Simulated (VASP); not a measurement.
Crystal: AlAs.

```
As Al
1.0
     4.00239    0.00000    0.00000
    -2.00120    3.46617    0.00000
     0.00000    0.00000    6.57780
As Al
2 2
Direct
  0.66667 0.33333 0.87532
  0.33333 0.66667 0.37532
  0.66667 0.33333 0.50068
  0.33333 0.66667 0.00068
```

Measurements of this composition are mostly on another form, of space group No. 216.

| Quantity | Value |
| --- | --- |
| Program | VASP 6.6.1 |
| Task | single point |
| Functional | PBE |
| Potentials or basis | VASP PAW PBE potentials, release 64 (As, Al) |
| Cutoff | 520 eV |
| k mesh | 8 × 8 × 4 |
| Occupations | fermi-dirac, width 0.05 eV |
| Spin | no spin polarisation |

On this cell: pressure 2.3 GPa; largest force 0.011 eV/Å; band gap on the k mesh 1.74 eV, indirect (least direct gap 1.78 eV).

The same run follows on a disturbed copy (atoms moved at random, drawn with an rms of 0.05 Å):

```
As Al
1.0
     4.00239    0.00000    0.00000
    -2.00120    3.46617    0.00000
     0.00000    0.00000    6.57780
As Al
2 2
Cartesian
  2.0092 1.1762 5.7079
  -0.0297 2.3228 2.4725
  2.0032 1.1225 3.3374
  0.0033 2.2828 0.0026
```

Problem. What does the disturbed cell give?

Solution. The energy moves by +15.6 meV/atom; pressure 2.5 GPa; largest force 0.975 eV/Å; band gap on the k mesh 1.65 eV, indirect (least direct gap 1.72 eV).

Forces on the atoms (eV/Å):
```
As  -0.043 -0.387  0.894
As   0.250 -0.405 -0.023
Al  -0.233  0.395 -0.849
Al   0.026  0.397 -0.021
```

Stress tensor (GPa, compression positive):
```
 1.67  0.44 -0.19
 0.44  1.62  0.89
-0.19  0.89  4.07
```

A k mesh can miss the band edges.

Cost: of two timed runs behind this (PBE single point; inputs of 4 atoms), the shorter took 23 s of wall time and the longer 88 s, on one MPI rank of AMD EPYC 9R45 (Zen 5). Launch command: `mpirun -np 1 vasp_std > vasp.out`. The hosts were shared with other jobs.
